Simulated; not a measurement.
# FeB: one candidate structure, part 3 of 3

Aim: relax FeB from this start, structure listed in a database for this formula (Cmcm, No. 63), and see where it ends.

DFT PBE, scalar-relativistic, plane waves, PAW.

## (4) Variant: occupations.method methfessel_paxton, occupations.width 0.01

input.yaml reads:

```yaml
crystal:
  lattice:
    - [1.445745809, -3.7591346529, 0.0]
    - [1.445745809, 3.7591346529, 0.0]
    - [0.0, 0.0, 2.9463382045]
  atoms:
    - { symbol: Fe, position: [0.8572276753, 0.1427723247, 0.75], spin: 1.74 }
    - { symbol: Fe, position: [0.1427723247, 0.8572276753, 0.25], spin: 1.74 }
    - { symbol: B, position: [0.5693886676, 0.4306113324, 0.75] }
    - { symbol: B, position: [0.4306113324, 0.5693886676, 0.25] }
basis:
  ecutwfc: 420
kpoints:
  mp_grid: { grid: [16, 16, 16] }
hamiltonian:
  xc: pbe
scf:
  occupations: { method: methfessel_paxton, width: 0.01 }
output:
  forces: true
  eigenvalues: true
  stress: true
magnetization:
  spin_polarized: true
```

Launch:

```sh
dft run input.yaml --threads 1 --pin off --max-ram 2560MiB --backend cpu --events-out ev --progress --plain --runs-dir out
```

Log:

```text
Warning: RAYON_NUM_THREADS=1 ignored (pool sized by the plan → 1); use --threads N
Engine: dft, aarch64-unknown-linux-gnu
Pseudopotentials: kind: paw
Pseudopotential: Fe, paw, valence charge 16, recommended cutoff 420 eV (normal), Fe.paw
Pseudopotential: B, paw, valence charge 3, recommended cutoff 420 eV (normal), B.paw
Functional definition: PBE
  parameter kappa = 0.804
  parameter beta = 0.06672455060314922
  exchange = pbe_x(kappa = kappa, mu = beta*pi^2/3)
  correlation = pbe_c(beta = beta)
Crystal: 4 atoms, lattice volume = 32.025 Å³
Basis set: ecut = 420 eV, 621 PW (Γ), exchange–correlation on 54×54×40 points (8 copies of the dense FFT grid, shifted against one another)
Bands: 25, of which v1, the nominal top of the filled ones, is band 19 counted from 1 (18 counted from 0)
Symmetry: 8 space group operations
Space group: Cmcm (ITA 63), of the structure as read, at distance tolerance 3.2e-5 Å
Magnetic group: BNS 63.457 (UNI 555), of the structure as read, at distance tolerance 3.2e-5 Å
k-points: 657 of 4096
Non-local potential: Fe, projectors of the file, l = 0: 3, l = 1: 2, l = 2: 3, l = 3: 1
Non-local potential: B, projectors of the file, l = 0: 2, l = 1: 2, l = 2: 1
PAW form: soft (Blöchl's): semilocal exchange-correlation on the pseudo side does not see the compensation charge
PAW one-centre angular grid: Fe, 590 points (default); XC on 64 Gauss nodes
PAW one-centre angular grid: B, 110 points (default); XC on 64 Gauss nodes
Initial density: superposition of atomic densities (chi_scale 0.1, normalization cell)
Starting moments: Σ|m| = 3.48 μB on 2 of 4 sites
Initial wavefunctions: pseudopotential atomic-orbital guess
Functional: x = pbe(κ = 0.804, μ = 0.2195149727645171), c = pbe(β = 0.06672455060314922)
SCF iter   1: F=—  HF=-9276.284197 eV  |F-HF|=—  |Δ(HF+E_count)|=         —  Δρ=1.03e-1 (↑9.14e-2 ↓1.03e-1)  dr2=1.13e1  dr2_m=1.10e-1  M=3.119 μB ∫|m|=3.328 μB  β_m=0.30  ethr=3.10e-3  ⟨swp⟩=5.2  Hψ=122616  notcnv=0
Mixer restart at iter 1: flushing history
preconditioner: auto → Kerker (q_TF=auto, 2.807 Å⁻¹)  [metal: Δε(μ)=0.000 eV  Ē_g=8.023 eV  σ=0.010 eV  W_gap=0.01  n_scr=12 (ndim 8)  ℏωp=30.8 eV  f_vac=0.000  D(μ)=1.98/eV (n_scr^D=26)]
spin=Collinear: Kerker preconditioning applied to the charge; magnetization (m = ρ↑ − ρ↓) channel mixes plain (no charge-response kernel on spin).
SCF iter   2: F=—  HF=-9272.711815 eV  |F-HF|=—  |Δ(HF+E_count)|=    3.57e0  Δρ=4.94e-2 (↑2.35e-2 ↓4.94e-2)  dr2=1.57e0  dr2_m=1.97e-1  M=3.364 μB ∫|m|=3.620 μB  β_m=0.36  ethr=3.10e-3  ⟨swp⟩=3.4  Hψ=76080  notcnv=0  defer=1336
SCF iter   3: F=—  HF=-9272.998962 eV  |F-HF|=—  |Δ(HF+E_count)|=   2.87e-1  Δρ=1.91e-2 (↑1.91e-2 ↓1.38e-2)  dr2=1.65e-1  dr2_m=4.25e-2  M=3.255 μB ∫|m|=3.561 μB  β_m=0.51  ethr=3.10e-3  ⟨swp⟩=2.1  Hψ=49600  notcnv=0  defer=1287
SCF iter   4: F=—  HF=-9273.972387 eV  |F-HF|=—  |Δ(HF+E_count)|=   9.73e-1  Δρ=1.66e-2 (↑6.03e-3 ↓1.66e-2)  dr2=9.52e-2  dr2_m=1.84e-2  M=2.999 μB ∫|m|=3.345 μB  β_m=0.76  ethr=4.35e-4  ⟨swp⟩=3.0  Hψ=67054  notcnv=0  defer=1287
SCF iter   5: F=—  HF=-9274.312884 eV  |F-HF|=—  |Δ(HF+E_count)|=   3.40e-1  Δρ=2.21e-3 (↑2.21e-3 ↓1.68e-3)  dr2=1.61e-3  dr2_m=5.12e-4  M=2.816 μB ∫|m|=3.154 μB  β_m=0.88  ethr=2.51e-4  ⟨swp⟩=3.4  Hψ=68459  notcnv=0  defer=1294
SCF iter   6: F=—  HF=-9274.316942 eV  |F-HF|=—  |Δ(HF+E_count)|=   4.06e-3  Δρ=2.96e-3 (↑2.96e-3 ↓1.52e-3)  dr2=3.89e-3  dr2_m=1.76e-4  M=2.788 μB ∫|m|=3.124 μB  β_m=0.88  ethr=4.24e-6  ⟨swp⟩=3.0  Hψ=77017  notcnv=0  defer=1412
SCF iter   7: F=—  HF=-9274.316038 eV  |F-HF|=—  |Δ(HF+E_count)|=   9.03e-4  Δρ=6.92e-4 (↑5.64e-4 ↓6.92e-4)  dr2=1.92e-5  dr2_m=1.12e-4  M=2.787 μB ∫|m|=3.123 μB  β_m=0.86  ethr=4.24e-6  ⟨swp⟩=3.2  Hψ=64119  notcnv=0  defer=1412
SCF iter   8: F=—  HF=-9274.316032 eV  |F-HF|=—  |Δ(HF+E_count)|=   6.74e-6  Δρ=3.34e-4 (↑3.34e-4 ↓1.04e-4)  dr2=5.17e-5  dr2_m=5.49e-6  M=2.784 μB ∫|m|=3.119 μB  β_m=0.93  ethr=5.07e-8  ⟨swp⟩=2.1  Hψ=54041  notcnv=0  defer=1412
SCF iter   9: F=—  HF=-9274.315964 eV  |F-HF|=—  |Δ(HF+E_count)|=         —  Δρ=8.35e-5 (↑8.35e-5 ↓7.80e-5)  dr2=3.01e-7  dr2_m=1.81e-6  M=2.784 μB ∫|m|=3.119 μB  β_m=0.93  ethr=5.07e-8  ⟨swp⟩=2.4  Hψ=53051  notcnv=0  defer=1412
Mixer restart at iter 9: flushing history
iteration 9: the input's own smearing fills from here on; a Gaussian of 0.01 eV has filled iterations ahead of it
SCF iter  10: F=—  HF=-9274.315965 eV  |F-HF|=—  |Δ(HF+E_count)|=   5.67e-7  S|Δr|=    0.00e0  Δρ=6.96e-5 (↑2.39e-5 ↓6.96e-5)  dr2=6.15e-7  dr2_m=6.00e-7  M=2.783 μB ∫|m|=3.118 μB  β_m=0.97  ethr=7.91e-10  ⟨swp⟩=2.0  Hψ=55206  notcnv=0  defer=1412
SCF iter  11: F=—  HF=-9274.315965 eV  |F-HF|=—  |Δ(HF+E_count)|=   4.64e-7  S|Δr|=    0.00e0  Δρ=7.26e-5 (↑7.26e-5 ↓2.52e-5)  dr2=2.13e-6  dr2_m=1.78e-7  M=2.783 μB ∫|m|=3.117 μB  β_m=0.88  ethr=7.91e-10  ⟨swp⟩=2.7  Hψ=57844  notcnv=0  defer=1412
SCF iter  12: F=-9274.315965 eV  HF=-9274.315965 eV  |F-HF|=2.74e-8  |Δ(HF+E_count)|=   3.47e-7  S|Δr|=    0.00e0  Δρ=9.94e-6 (↑4.25e-6 ↓9.94e-6)  dr2=2.48e-8  dr2_m=1.02e-8  M=2.783 μB ∫|m|=3.117 μB  ethr=2.63e-10  ⟨swp⟩=7.0  Hψ=148233  notcnv=0
SCF 1 converged in 12 iterations: F = -9274.315965 eV  dr2 = 2.48e-8
this state was not tested for a lower state beside it, because cold or Methfessel-Paxton smearing, or corrected tetrahedra, fill the levels in a way that the test cannot read (fill_not_monotonic; see scf.lower_state_search)
SCF converged after 12 iterations
Magnetization: 2.7827 μB (20.3913 up, 17.6087 down)
Absolute magnetization: 3.1169 μB (∫|ρ↑−ρ↓|, with the PAW one-centre terms)
Spin contamination: 0.0421 ħ² per cell (⟨S²⟩ above its minimum at these occupations)
Per-site moments (μB) at R_I (Å): [(1.4101992045865113, 0.8813225409751845), (1.4101992045865108, 0.8813225409751845), (-0.04047550390066761, 0.744655451715038), (-0.04047550390066766, 0.744655451715038)]
Free energy (F): -9274.315965 eV
Harris-Foulkes:  -9274.315965 eV  (|F-HF|=2.74e-8)
Internal energy: -9274.315981 eV  (E = F + TS)
E sigma→0 (E₀):  -9274.315969 eV
Entropy (-TS):   0.000016 eV (0.004 meV/atom)
Fermi energy:    18.475957 eV
--- Per-component energies (eV) ---
  E_band       = -380.934953
  E_kinetic    = 808.248014
  E_local      = -4522.718917  (includes V_loc(G=0)·N_el)
  E_nonlocal   = 452.385507
  E_hartree    = 1931.267698
  E_xc         = -304.293235
  E_vxc        = -385.729924  (∫ρ·V_xc dr)
  E_paw        = -2885.457293  (= ΣΔE_a)
  E_vpaw       = -595.644302  (= ΣTr[D̂ρ^β])
  E_aug_tail   = 0.001587  (compensation charges beyond the density's cutoff)
  E_ewald      = -4753.749342
  E_smearing   = 0.000016  (= −TS)
  E_closure    = 0.000000  (closes the sum)
  Σ components = -9274.315965   (vs F -9274.315965, Δ=0.00e0)
--- Forces (eV/Å), atoms counted from 1 ---
  atom   1  Fe     0.00000000     0.00558554     0.00000000
  atom   2  Fe     0.00000000    -0.00558554     0.00000000
  atom   3  B      0.00000000     0.00506970     0.00000000
  atom   4  B      0.00000000    -0.00506970     0.00000000
  max |Σ_I F_I| component: 8.67e-19 eV/Å
--- Stress (GPa, compression-positive) ---
        0.011958       0.000000       0.000000
        0.000000       0.076382       0.000000
        0.000000       0.000000       0.054254
  P = ⅓ Tr σ = 0.0475 GPa (0.475 kbar)
--- Band table (eV; the first three rows and the last of 1314) ---
  k-point 0 ↑: bands = ["-69.6884", "-69.6397", "-35.8230", "-35.7981", "-35.7456", "-35.7370", "-35.7042", "-35.5290", "4.5758", "11.0522", "13.7900", "14.0304", "14.4524", "14.5113", "15.2886", "16.2590", "16.5594", "17.0155", "17.0820", "17.2717", "17.6959", "21.0259", "22.0160", "24.0164", "26.1558"]
  k-point 1 ↑: bands = ["-69.6878", "-69.6401", "-35.8237", "-35.7975", "-35.7459", "-35.7352", "-35.7068", "-35.5309", "4.6340", "11.0936", "13.5748", "14.0596", "14.4737", "14.5328", "15.2464", "16.1533", "16.6116", "17.0514", "17.0616", "17.2591", "17.7477", "21.0204", "22.0539", "24.1333", "26.3545"]
  k-point 2 ↑: bands = ["-69.6861", "-69.6411", "-35.8253", "-35.7955", "-35.7469", "-35.7304", "-35.7137", "-35.5363", "4.8079", "11.2091", "13.0747", "14.1432", "14.3782", "14.6517", "15.1283", "15.8965", "16.7493", "16.9911", "17.1550", "17.2297", "17.8863", "20.9865", "22.1698", "24.4564", "26.1584"]
  k-point 656 ↓: bands = ["-67.9619", "-67.9619", "-34.1867", "-34.1867", "-34.0972", "-34.0972", "-33.9548", "-33.9548", "8.6573", "8.6573", "12.5878", "12.5878", "15.7653", "15.7653", "16.4770", "16.4770", "17.4877", "17.4877", "18.5759", "18.5759", "19.5902", "19.5902", "24.5863", "24.5863", "28.9033"]
```

It took 1.8 min on 1 thread of Arm Neoverse V1, shared host; peak memory 0.99 GiB.

| run | ending | energy change | pressure (GPa) | gap (eV) | abs. moment (μB) | force (eV/Å) | cycles | time |
| --- | --- | --- | --- | --- | --- | --- | --- | --- |
| step 3 | converged | 0 | 0.0 | 0.00 | 3.10 | 0.00 | - | 11 min |
| variant | converged | 0.0 meV/atom (σ→0) | 0.0 | 0.00 | 3.12 | 0.01 | 12 | 1.8 min |

Changing the smearing hardly moves the energy: 0.0 meV/atom.

## (5) Results

This closing draws on all 3 parts. Changes of volume or cell count from the first structure of part 1.

Formation energies count from the elements, computed with the same settings in runs not shown here.

| quantity | value |
| --- | --- |
| cell (conventional) | a = 2.891 Å, b = 7.518 Å, c = 2.946 Å, α = 90.00°, β = 90.00°, γ = 90.00° |
| space group | Cmcm (No. 63) |
| volume | 8.01 Å³/atom |
| gap on the mesh | none (metal) |
| formation energy from the elements | -0.379 eV/atom |
| largest moment | 1.40 μB |

**Reading.** The space group stayed Cmcm, and from the first guess the volume went from 8.04 to 8.01 Å³/atom. With -0.38 eV/atom it lies under the elements, which doesn't yet make it stable against other compounds of them.
